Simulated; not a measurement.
Here is a calculation.

File input.yaml:

```yaml
crystal:
  lattice:
    - [4.2250012014, 0.0, 0.0]
    - [0.0, 4.2250012014, 0.0]
    - [0.0, 0.0, 5.962148]
  atoms:
    - { symbol: In, position: [0.00126, 0.008592, 0.498847] }
    - { symbol: As, position: [0.011133, 0.508547, 0.227263] }
    - { symbol: As, position: [0.5047, -0.001912, 0.763948] }
    - { symbol: Ga, position: [0.502854, 0.485179, -0.007577] }
hamiltonian:
  xc: pbe
  pseudopotentials: { kind: paw }
kpoints:
  mp_grid: { grid: [6, 6, 5] }
scf:
  occupations: { method: fermi_dirac, width: 0.05 }
output:
  forces: true
  stress: true
  eigenvalues: true
```

Potentials or basis: built-in PAW.

Run with:

```sh
$ dft run input.yaml --threads 2 --pin off --max-ram 5120MiB --backend cpu --events-out ev --progress --plain --runs-dir out
```

(1) What does it give for the largest force?

(2) What does it give for the pressure?

(3) Estimate the band gap on the k mesh.

Results:

(1) 0.493 eV/Å.

(2) 0.0 GPa.

(3) none (metal or under the smearing width).

The PBE single point behind this (4 atoms in its input) took 6.5 s of wall time on 2 threads of Intel Xeon Platinum 8581C (Emerald Rapids), with a peak memory of 0.58 GiB. The host was shared with other jobs. The program was a development build.
